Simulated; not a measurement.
# TiRu under changes of volume

One of the cells (14.425 Å³/atom); the others are scaled copies at fixed shape and fractional positions:

```
Ru Ti
1.0
     3.06700    0.00000    0.00000
     0.00000    3.06700    0.00000
     0.00000    0.00000    3.06700
Ru Ti
1 1
Direct
  0.00000 0.00000 0.00000
  0.50000 0.50000 0.50000
```

| Quantity | Value |
| --- | --- |
| Program | unnamed code |
| Functional | HSE06 |
| Potentials or basis | built-in PAW |
| Cutoff | 420 eV (not typed: the program's choice for these potentials) |
| k mesh | 6 × 6 × 6 |
| Occupations | fermi-dirac, width 0.05 eV |
| Spin | no spin polarisation |

```tsv
volume (Å³/atom)	energy over the lowest point (meV/atom)	pressure (GPa)
13.559	?	?
13.848	9.82	8.2
14.136	0.16	2.6
14.425	0.00	-2.4
14.713	8.37	-6.8
15.002	24.40	-10.9
15.290	47.28	-14.5
```

Task: What does the run at 13.559 Å³/atom give?

Result: Energy over the lowest point 30.06 meV/atom; pressure 14.3 GPa.

Worked out: A Birch-Murnaghan fit of order 3 (a polynomial in V^(-2/3)) to the other rows has its minimum at 14.28 Å³/atom with B0 = V·E''(V) = 247 GPa and B' = 4.4. It gives 30.13 meV/atom at 13.559 Å³/atom, against the run's 30.06, and -dE/dV = 14.4 GPa, against 14.3.

Energies are extrapolated to zero smearing.

Caveats: the PAW data sets come from PBE, with cores solved anew for the run's functional, which leaves a small shift of forces and pressure; the thresholds are loose for stress.

Time and hardware: 7 timed runs behind this (HSE06 single point; inputs of 2 atoms) took 14 to 29 s of wall time each (median 15 s), on one NVIDIA H100 GPU, with 2 threads of AMD EPYC 7R13 (Zen 3). The hosts were shared, so the times are rough. The program was a development build.
